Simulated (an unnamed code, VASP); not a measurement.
Two plane-wave programs on HfS2

The input INCAR:

```
SYSTEM = HfS2
PREC     = Accurate       ! precision mode
ENCUT    = 680            ! plane-wave cutoff, eV
EDIFF    = 1E-6           ! SCF threshold, eV
ISMEAR   = -1             ! smearing method
SIGMA    = 0.05           ! smearing width, eV
LREAL    = .FALSE.        ! projectors in reciprocal space
LASPH    = .TRUE.         ! aspherical terms in the spheres
NELM     = 100            ! most SCF steps
ALGO     = Fast           ! electronic algorithm
ISIF     = 3              ! what is computed and relaxed
LWAVE    = .FALSE.        ! write WAVECAR
LCHARG   = .FALSE.        ! write CHGCAR
GGA      = PE             ! functional
IBRION   = 2              ! ionic algorithm
NSW      = 60             ! ionic steps
EDIFFG   = -0.01          ! ionic threshold
```

The input KPOINTS:

```
Automatic mesh
0
G
  8 8 5
  0 0 0
```

The input POSCAR:

```
HfS2
1.0
    3.6396641800      0.0000000000      0.0000000000
   -1.8198320900      3.1520416411      0.0000000000
    0.0000000000      0.0000000000      6.0555624700
Hf S
1 2
Direct
    0.0000000000      0.0000000000      0.0000000000
    0.3333333333      0.6666666667      0.2360479500
    0.6666666667      0.3333333333      0.7639520500
```

File input.yaml:

```yaml
crystal:
  lattice:
    - [3.63966418, 0.0, 0.0]
    - [-1.81983209, 3.1520416411, 0.0]
    - [0.0, 0.0, 6.05556247]
  atoms:
    - { symbol: Hf, position: [0.0, 0.0, 0.0] }
    - { symbol: S, position: [0.3333333333, 0.6666666667, 0.23604795] }
    - { symbol: S, position: [0.6666666667, 0.3333333333, 0.76395205] }
hamiltonian:
  xc: pbe
  pseudopotentials: { kind: paw }
kpoints:
  mp_grid: { grid: [8, 8, 5] }
scf:
  occupations: { method: fermi_dirac, width: 0.05 }
output:
  forces: true
  stress: true
relax:
  f_tol: 0.01
  max_steps: 40
  cell: { stress_tol: 0.05 }
```

The cell is a database's computed one.

Alike in both runs: task relaxation of cell and atoms; functional PBE; k mesh 8 × 8 × 5; occupations fermi-dirac, width 0.05 eV; no spin polarisation.

|  | VASP | unnamed code |
| --- | --- | --- |
| version | VASP 6.6.1 | unnamed code |
| potentials or method | VASP PAW PBE potentials, release 64 (Hf_sv_GW, S_GW) | unnamed-code PAW |
| plane-wave cutoff (eV) | 680 | 420 |
| valence electrons in the cell | 24 | 38 |

VASP gave:

* relaxed volume (Å³/atom): 25.52
* relaxed cell length with the largest relative difference (Å): 6.630
* energy change over the relaxation (meV/atom): -7

Problem. Estimate the unnamed code's values.

Solution. Relaxed volume (Å³/atom): 26.40; relaxed cell length with the largest relative difference (Å): 6.856; energy change over the relaxation (meV/atom): -8.

The two sets of potentials don't hold the same shells in valence.

Caveats: this functional lacks dispersion, which binds the layers, so the pressure and a relaxed spacing across them are unreliable; the plane-wave basis is chosen anew once the cell has moved, so the energies of steps on either side of that aren't comparable (unnamed code). A k mesh can miss the band edges.

Time and hardware:

|  | VASP | unnamed code |
| --- | --- | --- |
| wall time | not given | 88 s |
| run on | 1 core | 2 threads |
| processor | Intel Xeon Platinum 8375C (Ice Lake) | Intel Xeon at 2.5 GHz (Skylake/Cascade Lake) |
| launch command | `mpirun -np 1 vasp_std > vasp.out` | `dft run input.yaml --threads 2 --pin off --max-ram 5632MiB --backend cpu --events-out ev --progress --plain --runs-dir out` |

Each run was timed once on a host shared with other jobs, which can slow it. The unnamed code's time covers its whole relaxation, of 12 steps. The unnamed code was a development build.
